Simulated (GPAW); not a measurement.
# Ge (I4_1/amd) in GPAW: notebook

Aim: see how the results for Ge move with the level of theory and the settings. Levels: BLYP+D4, PBE. Tasks: relaxation of cell and atoms, single point.

Everything below comes from runs of GPAW 26.7.0. Logs are shortened: lines on timing, memory, paths and dates and some standing lists are left out, and cuts for length are marked. The log counts tension as positive stress, the text compression.

## (1) Starting point

The structure is tetragonal, space group I4_1/amd (No. 141). Conventional cell: a = 5.149 Å, b = 5.149 Å, c = 2.795 Å, α = 90.00°, β = 90.00°, γ = 90.00°. Ge (site symmetry -4m2) has 6 Ge at 2.67 to 2.79 Å as nearest neighbours.

This isn't the form of Ge at room conditions, which is diamond.

## (2) Relaxation of cell and atoms, BLYP+D4

File run.py:

```python
from ase.calculators.mixing import SumCalculator
from ase.filters import FrechetCellFilter
from ase.io import read, write
from ase.optimize import BFGS
from dftd4.ase import DFTD4
from gpaw import GPAW, PW, setup_paths

setup_paths.insert(0, '.')

atoms = read('POSCAR')

calc = GPAW(mode=PW(600),
            xc='BLYP',
            kpts={'size': (11, 11, 11), 'gamma': True},
            occupations={'name': 'fermi-dirac', 'width': 0.05},
            nbands=11,
            convergence={'density': 1e-05, 'forces': 0.0001},
            eigensolver='davidson',
            maxiter=150,
            txt='gpaw.txt')
atoms.calc = SumCalculator([calc, DFTD4(method='blyp')])
opt = BFGS(FrechetCellFilter(atoms), trajectory='relax.traj', logfile='-')
done = opt.run(fmax=0.02, steps=60)
calc.write('gs.gpw')
write('result.traj', atoms)
print('Converged:', done)
print('Cell:', atoms.cell.cellpar().round(4))
print('Volume:', round(atoms.get_volume(), 4))
print(atoms.get_scaled_positions().round(5))
```

File POSCAR:

```
Ge
1.0
   -2.5744897190      2.5744897190      1.3974126432
    2.5744897190     -2.5744897190      1.3974126432
    2.5744897190      2.5744897190     -1.3974126432
Ge
2
Direct
    0.5000000000      0.5000000000      0.0000000000
    0.2500000000      0.7500000000      0.5000000000
```

Potentials or basis: PAW data sets generated in the run's folder for this functional, pw.

Command:

```bash
$ gpaw-setup -f BLYP Ge
$ OMP_NUM_THREADS=1 python run.py
```

gpaw.txt:

```text
__  _  _
 | _ |_)|_||  |
 |__||  | ||/\| - 26.7.0

Input parameters:
  mode=PW(ecut=600.0),
  convergence={'density': 1e-05, 'forces': 0.0001},
  eigensolver=Davidson(niter=2),
  kpts=MonkhorstPack(size=(11, 11, 11), gamma=True),
  maxiter=150,
  nbands=11,
  occupations=Occupations(name='fermi-dirac', width=0.05),
  xc=XC(name='BLYP')

Diagonalizing LCAO Hamiltonian
Converting LCAO to pw mode

       Ge    Ge

Atoms  # Å, Bohr magnetons
|   | symbol |        x |        y |        z |    initial magnetic moments |
|---|--------|----------|----------|----------|-----------------------------|
| 0 |     Ge | 0.000000 | 0.000000 | 1.397413 | ( 0.0000,  0.0000,  0.0000) |
| 1 |     Ge | 2.574490 | 0.000000 | 0.698706 | ( 0.0000,  0.0000,  0.0000) |

Unit cell  # Å
| periodic |         x |         y |         z |  lengths |     angles |
|----------|-----------|-----------|-----------|----------|------------|
|      yes | -2.574490 |  2.574490 |  1.397413 | 3.899841 |  97.376984 |
|      yes |  2.574490 | -2.574490 |  1.397413 | 3.899841 |  97.376984 |
|      yes |  2.574490 |  2.574490 | -1.397413 | 3.899841 | 138.005201 |

Number of symmetries: 8
Symmetry operations  # r_c * U_cc + t_c -> r_c
|   | kind |            matrix            |
|---|------|------------------------------|
| 0 |  σ   |  1, 1, 1,  0, 0,-1,  0,-1, 0 |
| 1 |  E   |  1, 0, 0,  0, 1, 0,  0, 0, 1 |
| 2 |  C2  |  0, 1, 0,  1, 0, 0, -1,-1,-1 |
| 3 |  S4  |  0, 0, 1, -1,-1,-1,  0, 1, 0 |
| 4 |  σ   |  0, 0,-1,  1, 1, 1, -1, 0, 0 |
| 5 |  C2  |  0,-1, 0, -1, 0, 0,  0, 0,-1 |
| 6 |  C2  | -1, 0, 0,  0,-1, 0,  1, 1, 1 |
| 7 |  S4  | -1,-1,-1,  0, 0, 1,  1, 0, 0 |
[... 98 lines left out ...]
xc functional:
  name: BLYP with 2 nearest neighbor stencil

convergence criteria:
- Maximum integral of absolute [dens]ity change: 1e-05 electrons / valence electron
- Maximum change in the atomic [forces] across last 2 cycles: 0.0001 eV/Ang OR
Maximum error relative to the maximum force is below inf
- Maximum [total energy] change in last 3 cyles: 0.0005 eV / valence electron
- Maximum integral of absolute [eigenst]ate change: 4e-08 eV^2 / valence electron
maximum number of iterations: 150

SCF iterations
|iter     | |      energy | eigst |  dens |force |
|---------|-|-------------|-------|-------|------|
|iter:   1| |   -6.722561 | -0.71 |       |      |
|iter:   2| |   -6.725524 | -2.96 | -1.20 |      |
|iter:   3| |   -6.743834 | -3.39 | -1.22 |      |
|iter:   4| |   -6.746085 | -4.03 | -1.72 |      |
|iter:   5| |   -6.746092c| -5.37 | -2.99 |      |
|iter:   6| |   -6.746093c| -6.46 | -3.54 |      |
|iter:   7| |   -6.746094c| -7.64c| -4.21 |      |
|iter:   8| |   -6.746094c| -8.75c| -5.20c|      |
|iter:   9| |   -6.746094c| -9.80c| -5.65c|-16.65c|

Converged in 9 steps
Energy contributions relative to reference atoms: (reference = -114217.162707)

Energy contributions:
  Kinetic:          28.571733
  Coulomb:         -25.285056
  Zero:              0.000783
  External:          0.000000
  Xc:              -10.029731
  Entropy:          -0.007645
  Spinorbit:         0.000000
  ----------------------------
  Free energy:      -6.749916
  Extrapolated:     -6.746094

dipole moment: (-3.390149, -13.531543, 4.592655)  # |e|*Ang
[... 17 lines left out ...]
No gap
No difference between direct/indirect transitions

Stress tensor  # eV/Ang^3
|         x |         y |         z |
|-----------|-----------|-----------|
| -0.060054 | -0.000000 | -0.000000 |
| -0.000000 | -0.060054 |  0.000000 |
| -0.000000 |  0.000000 | -0.059109 |

Forces  # eV/Ang
|       x |       y |        z |
|---------|---------|----------|
| 0.00000 | 0.00000 | -0.00000 |  # Ge   0
| 0.00000 | 0.00000 | -0.00000 |  # Ge   1

Interpolating wave functions to new cell

       Ge    Ge

Atoms  # Å, Bohr magnetons
|   | symbol |        x |         y |        z |    initial magnetic moments |
|---|--------|----------|-----------|----------|-----------------------------|
| 0 |     Ge | 0.000000 | -0.000000 | 1.401250 | ( 0.0000,  0.0000,  0.0000) |
| 1 |     Ge | 2.581972 | -0.000000 | 0.700625 | ( 0.0000,  0.0000,  0.0000) |

Unit cell  # Å
| periodic |         x |         y |         z |  lengths |     angles |
|----------|-----------|-----------|-----------|----------|------------|
|      yes | -2.581972 |  2.581972 |  1.401250 | 3.911094 |  97.374913 |
|      yes |  2.581972 | -2.581972 |  1.401250 | 3.911094 |  97.374913 |
|      yes |  2.581972 |  2.581972 | -1.401250 | 3.911094 | 138.011339 |
[... 114 lines left out ...]
convergence criteria:
- Maximum integral of absolute [dens]ity change: 1e-05 electrons / valence electron
- Maximum change in the atomic [forces] across last 2 cycles: 0.0001 eV/Ang OR
Maximum error relative to the maximum force is below inf
- Maximum [total energy] change in last 3 cyles: 0.0005 eV / valence electron
- Maximum integral of absolute [eigenst]ate change: 4e-08 eV^2 / valence electron
maximum number of iterations: 150

SCF iterations
|iter     | |      energy | eigst |  dens |force |
|---------|-|-------------|-------|-------|------|
|iter:   1| |   -6.766285 |       |       |      |
|iter:   2| |   -6.766085 | -5.47 | -2.16 |      |
|iter:   3| |   -6.764483c| -4.56 | -2.18 |      |
|iter:   4| |   -6.764400c| -5.26 | -2.87 |      |
|iter:   5| |   -6.764399c| -5.86 | -3.31 |      |
|iter:   6| |   -6.764399c| -7.22 | -4.58 |      |
|iter:   7| |   -6.764399c| -8.37c| -4.92 |      |
|iter:   8| |   -6.764399c| -9.34c| -5.73c|      |
|iter:   9| |   -6.764399c|-10.36c| -6.38c|-16.65c|

Converged in 9 steps
Energy contributions relative to reference atoms: (reference = -114217.162707)

Energy contributions:
  Kinetic:          27.646262
  Coulomb:         -24.539000
  Zero:              0.000550
  External:          0.000000
  Xc:               -9.868387
  Entropy:          -0.007648
  Spinorbit:         0.000000
  ----------------------------
  Free energy:      -6.768223
  Extrapolated:     -6.764399

dipole moment: (-3.416855, -13.555105, 4.605560)  # |e|*Ang

Fermi level: 8.341
Eigenvalues  # (at kpt = [0.000, 0.000, 0.000])
| band index |      eig [eV] | occ [0-2] |
|------------|---------------|-----------|
|          0 |        -4.874 |     2.000 |
|          1 |         4.025 |     2.000 |
|          2 |         6.051 |     2.000 |
|          3 |         6.051 |     2.000 |
|          4 |        12.087 |     0.000 |
|          5 |        15.778 |     0.000 |
|          6 |        15.778 |     0.000 |
|          7 |        16.265 |     0.000 |
[... 4 lines left out ...]
No gap
No difference between direct/indirect transitions

Stress tensor  # eV/Ang^3
|         x |         y |         z |
|-----------|-----------|-----------|
| -0.055201 |  0.000000 | -0.000000 |
|  0.000000 | -0.055201 | -0.000000 |
| -0.000000 | -0.000000 | -0.054217 |

Forces  # eV/Ang
|       x |       y |       z |
|---------|---------|---------|
| 0.00000 | 0.00000 | 0.00000 |  # Ge   0
| 0.00000 | 0.00000 | 0.00000 |  # Ge   1

Interpolating wave functions to new cell

       Ge    Ge

Atoms  # Å, Bohr magnetons
|   | symbol |        x |         y |        z |    initial magnetic moments |
|---|--------|----------|-----------|----------|-----------------------------|
| 0 |     Ge | 0.000000 | -0.000000 | 1.417568 | ( 0.0000,  0.0000,  0.0000) |
| 1 |     Ge | 2.614266 | -0.000000 | 0.708784 | ( 0.0000,  0.0000,  0.0000) |

Unit cell  # Å
| periodic |         x |         y |         z |  lengths |     angles |
|----------|-----------|-----------|-----------|----------|------------|
|      yes | -2.614266 |  2.614266 |  1.417568 | 3.959579 |  97.363914 |
|      yes |  2.614266 | -2.614266 |  1.417568 | 3.959579 |  97.363914 |
|      yes |  2.614266 |  2.614266 | -1.417568 | 3.959579 | 138.043962 |
[... 168 lines left out ...]
No gap
No difference between direct/indirect transitions

Stress tensor  # eV/Ang^3
|         x |         y |         z |
|-----------|-----------|-----------|
| -0.036199 |  0.000000 | -0.000000 |
|  0.000000 | -0.036199 |  0.000000 |
| -0.000000 |  0.000000 | -0.035428 |

Forces  # eV/Ang
|        x |        y |       z |
|----------|----------|---------|
| -0.00000 |  0.00000 | 0.00000 |  # Ge   0
|  0.00000 | -0.00000 | 0.00000 |  # Ge   1

Interpolating wave functions to new cell

       Ge    Ge

Atoms  # Å, Bohr magnetons
|   | symbol |        x |         y |        z |    initial magnetic moments |
|---|--------|----------|-----------|----------|-----------------------------|
| 0 |     Ge | 0.000000 | -0.000000 | 1.418404 | ( 0.0000,  0.0000,  0.0000) |
| 1 |     Ge | 2.616233 | -0.000000 | 0.709202 | ( 0.0000,  0.0000,  0.0000) |

Unit cell  # Å
| periodic |         x |         y |         z |  lengths |     angles |
|----------|-----------|-----------|-----------|----------|------------|
|      yes | -2.616233 |  2.616233 |  1.418404 | 3.962476 |  97.361816 |
|      yes |  2.616233 | -2.616233 |  1.418404 | 3.962476 |  97.361816 |
|      yes |  2.616233 |  2.616233 | -1.418404 | 3.962476 | 138.050184 |
[... 166 lines left out ...]
No gap
No difference between direct/indirect transitions

Stress tensor  # eV/Ang^3
|         x |         y |         z |
|-----------|-----------|-----------|
| -0.035170 |  0.000000 |  0.000000 |
|  0.000000 | -0.035170 | -0.000000 |
|  0.000000 | -0.000000 | -0.034482 |

Forces  # eV/Ang
|        x |       y |        z |
|----------|---------|----------|
|  0.00000 | 0.00000 | -0.00000 |  # Ge   0
| -0.00000 | 0.00000 |  0.00000 |  # Ge   1

# Writing to gs.gpw (mode='')
```

Run time: 3.3 min. Hardware: 1 thread of Arm Neoverse N1, shared host; peak memory 0.27 GiB.

Results:

```
Free energy                            : -8.2624 eV
Relaxed volume                         : 19.42 Å³/atom
Relaxed cell                           : a = 3.962 Å, b = 3.962 Å, c = 3.962 Å, α = 97.36°, β = 97.36°, γ = 138.05°
Space group after relaxing (to 0.05 Å) : I4_1/amd (No. 141)
Energy gained by relaxing              : 9.4 meV/atom
Ionic steps                            : 4
Pressure after relaxing                : 0.0 GPa
Band gap on the k mesh                 : none (metal or under the smearing width)
Dispersion energy per atom             : -0.714 eV
```

The path:
| step | energy change (eV) | largest force (eV/Å) | pressure (GPa) | volume (Å³) |
| --- | --- | --- | --- | --- |
| 1 | 0.0000 | 0.0000 | 3.45 | 37.05 |
| 2 | -0.0063 | 0.0000 | 2.77 | 37.37 |
| 3 | -0.0188 | 0.0000 | 0.14 | 38.75 |
| 4 | -0.0189 | 0.0000 | 0.01 | 38.83 |

Final structure:
```xyz
2
Lattice="-2.6162 2.6162 1.4184 2.6162 -2.6162 1.4184 2.6162 2.6162 -1.4184" Properties=species:S:1:pos:R:3 pbc="T T T"
Ge    0.0000    0.0000    1.4184
Ge    2.6162    0.0000    0.7092
```

Caveat: the real-space grid changes only in steps as the cell moves; pairwise dispersion overbinds metals, which lowers pressure and volume.

## (3) Single point, PBE

File run.py:

```python
from ase.dft.bandgap import bandgap
from ase.io import read, write
from ase.units import Bohr, GPa
from gpaw import GPAW, PW
from gpaw.elf import elf_from_dft_calculation

atoms = read('POSCAR')

calc = GPAW(mode=PW(600),
            xc='PBE',
            kpts={'size': (11, 11, 11), 'gamma': True},
            occupations={'name': 'methfessel-paxton', 'order': 0, 'width': 0.028999999999999998},
            nbands=11,
            convergence={'density': 1e-05, 'energy': 1e-05},
            maxiter=150,
            txt='gpaw.txt')
atoms.calc = calc
energy = atoms.get_potential_energy()
forces = atoms.get_forces()
stress = atoms.get_stress()
calc.write('gs.gpw')
write('result.traj', atoms)
print(f'Energy: {energy:.6f} eV')
print('Forces (eV/A):')
print(forces.round(4))
print('Stress (GPa):', (stress / GPa).round(3))
print('Fermi level:', round(calc.get_fermi_level(), 4), 'eV')
print(f'Gap: {bandgap(calc)[0]:.4f} eV, direct: {bandgap(calc, direct=True)[0]:.4f} eV')

# fields on the real-space grid
write('density.cube', atoms, data=calc.get_pseudo_density() * Bohr**3)
write('potential.cube', atoms, data=calc.get_electrostatic_potential())
write('elf.cube', atoms, data=elf_from_dft_calculation(calc).data)
```

POSCAR is that of step 2.

Potentials or basis: GPAW PAW data sets (gpaw-data 1.2.1), pw.

Command:

```bash
$ OMP_NUM_THREADS=1 python run.py
```

Run time: 51 s. Hardware: 1 thread of Arm Neoverse N1, shared host; peak memory 0.19 GiB.

It converged, with:

| Quantity | Value |
| --- | --- |
| Free energy | -8.5796 eV |
| Pressure | 3.1 GPa |
| Band gap on the k mesh | none (metal or under the smearing width) |

Stress tensor (GPa, compression positive):
```
2.95 0.00 0.00
0.00 2.95 0.00
0.00 0.00 3.29
```

Levels at points of the mesh, in eV from the Fermi level:
```tsv
k point	band 1	band 2	band 3	band 4	band 5	band 6	band 7
(0.00, 0.00, 0.00)	-13.35	-4.11	-2.38	-2.38	3.22	7.58	7.58
```
